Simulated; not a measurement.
Varying the input for AgI

The reference input for the program (plane-wave DFT with PAW):

```yaml
crystal:
  lattice:
    - [0.0, 3.2820957782, 3.2820957782]
    - [3.2820957782, 0.0, 3.2820957782]
    - [3.2820957782, 3.2820957782, 0.0]
  atoms:
    - { symbol: Ag, position: [0.0, 0.0, 0.0] }
    - { symbol: I, position: [0.75, 0.75, 0.75] }
basis:
  ecutwfc: 420
kpoints:
  mp_grid: { grid: [4, 4, 4] }
hamiltonian:
  xc: pbe
scf:
  occupations: { method: gaussian, width: 0.1 }
output:
  forces: true
  stress: true
  eigenvalues: true
```

Command:

```bash
dft run input.yaml --threads 1 --pin off --max-ram 1331MiB --backend cpu --events-out ev --progress --plain --runs-dir out
```

The run converges in 6 SCF iterations on 8 irreducible k-points: pressure 0.95 GPa, gap on the sampled k-points 1.34 eV.

The inputs are trials, many of them unsound on purpose. Their numbers show the effect of the settings and aren't properties of the material. Each trial's input is given as a difference from the reference's; energies are extrapolated to zero smearing where there is one, and pressure is positive in compression.

Trial 1:

```diff
 hamiltonian:
+  dispersion: d3bjatm
 scf:
-  occupations: { method: gaussian, width: 0.1 }
+  occupations: { method: fermi_dirac, width: 0.19 }
```

The run converges in 6 SCF iterations on 8 irreducible k-points: pressure -0.57 GPa.

Trial 2:

```diff
 basis:
-  ecutwfc: 420
+  ecutwfc: 40
 kpoints:
-  mp_grid: { grid: [4, 4, 4] }
+  mp_grid: { grid: [1, 1, 1] }
 hamiltonian:
-  xc: pbe
+  xc: pw92
 scf:
+  convergence: { dr2_threshold: "1e-6 eV" }
+  max_iter: 81
+magnetization:
+  spin_polarized: true
+  initial_magnetization: 5.0
```

The run converges in 10 SCF iterations on 1 irreducible k-point: pressure -2763 GPa (unreliable at so low a cutoff), no gap, cell moment 2.00 μB. It warns that the cutoff lies under the recommended one, 420 eV for these potentials; that the SCF threshold is loose for the forces; that the SCF threshold is loose for the stress.

Trial 3:

```diff
 basis:
-  ecutwfc: 420
+  ecutwfc: "40 Ry"
+  ecutrho_ratio: 5
 scf:
+  n_extra_bands: 1
+  max_iter: 30
+  convergence: { dr2_threshold: "1e-11 eV" }
```

The run converges in 8 SCF iterations on 8 irreducible k-points: energy 1.66 meV per atom below the reference, pressure 0.94 GPa, gap on the sampled k-points 1.34 eV.

Trial 4:

```diff
 basis:
-  ecutwfc: 420
+  ecutwfc: "18 Ha"
+  ecutrho_ratio: 6
 hamiltonian:
-  xc: pbe
+  xc: revpbe
```

The run converges in 6 SCF iterations on 8 irreducible k-points: pressure 2.27 GPa, gap on the sampled k-points 1.49 eV.

Trial 5:

```diff
 basis:
-  ecutwfc: 420
+  ecutwfc: 280
 scf:
-  occupations: { method: gaussian, width: 0.1 }
+  occupations: { method: fixed }
+  mixing: { preconditioner: kerker_dos }
+  initial_density: { chi_scale: 0, normalization: atom }
+  max_iter: 60
 output:
+  dos: { projected: true }
```

The run converges in 8 SCF iterations on 8 irreducible k-points: energy 270 meV per atom above the reference, pressure 1.06 GPa, gap on the sampled k-points 1.34 eV. It warns that the cutoff lies under the recommended one, 420 eV for these potentials.

Trial 6:

```diff
 basis:
-  ecutwfc: 420
+  ecutwfc: 290
 kpoints:
-  mp_grid: { grid: [4, 4, 4] }
+  mp_grid: { grid: [3, 2, 2] }
```

The run converges in 6 SCF iterations on 6 irreducible k-points: energy 303 meV per atom above the reference, pressure 2.34 GPa, largest force 0.194 eV/Å, gap on the sampled k-points 1.32 eV. It warns that the cutoff lies under the recommended one, 420 eV for these potentials; that the mesh lowers the symmetry.

Trial 7:

```diff
 crystal:
   atoms:
-    - { symbol: I, position: [0.75, 0.75, 0.75] }
+    - { symbol: I, position: [0.75, 0.75, 0.75], spin: -0.1 }
 basis:
-  ecutwfc: 420
+  ecutwfc: 460
 kpoints:
-  mp_grid: { grid: [4, 4, 4] }
+  mp_grid: { grid: [2, 2, 2] }
 hamiltonian:
-  xc: pbe
+  xc: blyp
 scf:
+  lower_state_search: "off"
+  eigensolver: { mixed_precision: false }
+  max_iter: 82
 output:
+  populations: true
+magnetization:
+  spin_polarized: true
```

The run converges in 12 SCF iterations on 3 irreducible k-points: pressure 5.72 GPa, gap on the sampled k-points 1.21 eV, cell moment 0.00 μB. It warns that the starting moments were lost.

Trial 8:

```diff
 basis:
-  ecutwfc: 420
+  ecutwfc: 320
 kpoints:
+  band_path: { path: [[0, 0, 0], [0.5, 0, 0], [0.5, 0.5, 0.5]], npoints: 8 }
 scf:
+  algorithm: direct_min
+  max_iter: 82
 output:
-  forces: true
+  forces: false
```

The run converges in 6 SCF iterations on 8 irreducible k-points: energy 27.4 meV per atom above the reference, pressure 0.95 GPa, gap on the sampled k-points 1.34 eV. It warns that the cutoff lies under the recommended one, 420 eV for these potentials.

Cost: 9 timed runs behind this (inputs of 2 atoms) needed 2.5 to 6.7 s of wall time each (median 5.2 s), on one thread (processor not recorded). Of these: PBE+D3(BJ)+ATM single point, 4.2 s; revPBE single point, 5.2 s; PBE single point (5 runs), 2.7 to 6.4 s each; BLYP single point, 6.7 s. This isn't a like-for-like benchmark. The program was a development build.
